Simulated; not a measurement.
A relaxation computed with an electronic-structure code, from input to last step.

```yaml
crystal:
  lattice:
    - [-3.282864806, 3.282864806, 2.644833465]
    - [3.282864806, -3.282864806, 2.644833465]
    - [3.282864806, 3.282864806, -2.644833465]
  atoms:
    - { symbol: Zr, position: [0.6632614457, 0.1632614457, 0.8265228915] }
    - { symbol: Zr, position: [0.1632614457, 0.3367385543, 0.5] }
    - { symbol: Zr, position: [0.3367385543, 0.8367385543, 0.1734771085] }
    - { symbol: Zr, position: [0.8367385543, 0.6632614457, 0.5] }
    - { symbol: Ni, position: [0.25, 0.25, 0.0] }
    - { symbol: Ni, position: [0.75, 0.75, 0.0] }
basis:
  ecutwfc: 420
kpoints:
  mp_grid: { grid: [10, 10, 10] }
hamiltonian:
  xc: pbe
scf:
  occupations: { method: gaussian, width: 0.1 }
output:
  forces: true
  stress: true
  eigenvalues: true
relax:
  adjacent_minimum: "off"
  f_tol: 0.01
  max_steps: 30
  cell: { stress_tol: 0.1, fix: [volume] }
```

```bash
dft run input.yaml --threads 1 --pin off --max-ram 2560MiB --backend cpu --events-out ev --progress --plain --runs-dir out
```

These are results of DFT PBE, scalar-relativistic, plane waves, PAW, not measurements.

The volume is held at 1.03 times that of the relaxed cell.

Of 4 frames 3 are shown, positions in Å and forces in eV/Å; the SCF threshold varies from step to step. Steps run on the plane waves of an earlier cell, with a Pulay correction in the pressure. The basis is chosen afresh for the last frame, the zero of the energies, and at times for earlier ones too; energy and pressure step there, also at an unchanged geometry. The mark taken_back stands on steps that the optimiser undid.

```xyz
6
Lattice="-3.2829 3.2829 2.6448 3.2829 -3.2829 2.6448 3.2829 3.2829 -2.6448" Properties=species:S:1:pos:R:3:forces:R:3 pbc="T T T" step=1 free_energy_over_end_meV_per_atom=0.13 pressure_GPa=-3.39
Zr    1.0719    4.3548    0.0000    0.0304    0.0304    0.0000
Zr    2.2109    1.0719    0.0000   -0.0304    0.0304    0.0000
Zr    2.2109   -1.0719    2.6448   -0.0304   -0.0304    0.0000
Zr    1.0719    2.2109    2.6448    0.0304   -0.0304    0.0000
Ni    0.0000    0.0000    1.3224    0.0000    0.0000    0.0000
Ni    0.0000    0.0000    3.9672    0.0000    0.0000    0.0000
6
Lattice="-3.2798 3.2798 2.6498 3.2798 -3.2798 2.6498 3.2798 3.2798 -2.6498" Properties=species:S:1:pos:R:3:forces:R:3 pbc="T T T" step=2 free_energy_over_end_meV_per_atom=0.37 pressure_GPa=-3.23 taken_back
Zr    1.0829    4.3627    0.0000   -0.0696   -0.0696    0.0000
Zr    2.1969    1.0829    0.0000    0.0696   -0.0696    0.0000
Zr    2.1969   -1.0829    2.6498    0.0696    0.0696    0.0000
Zr    1.0829    2.1969    2.6498   -0.0696    0.0696    0.0000
Ni    0.0000    0.0000    1.3249    0.0000    0.0000    0.0000
Ni    0.0000    0.0000    3.9747    0.0000    0.0000    0.0000
6
Lattice="-3.2795 3.2795 2.6502 3.2795 -3.2795 2.6502 3.2795 3.2795 -2.6502" Properties=species:S:1:pos:R:3:forces:R:3 pbc="T T T" step=4 free_energy_over_end_meV_per_atom=0.00 pressure_GPa=-3.33
Zr    1.0747    4.3543    0.0000    0.0016    0.0016    0.0000
Zr    2.2048    1.0747    0.0000   -0.0016    0.0016    0.0000
Zr    2.2048   -1.0747    2.6502   -0.0016   -0.0016    0.0000
Zr    1.0747    2.2048    2.6502    0.0016   -0.0016    0.0000
Ni    0.0000    0.0000    1.3251    0.0000    0.0000    0.0000
Ni    0.0000    0.0000    3.9753    0.0000    0.0000    0.0000
```

It took 2.3 min on 1 thread of Intel(R) Xeon(R) Platinum 8259CL CPU @ 2.50GHz (Skylake/Cascade Lake) (shared host), peak memory 0.76 GiB.

Spin polarisation was left out, and a magnetic state may lie lower.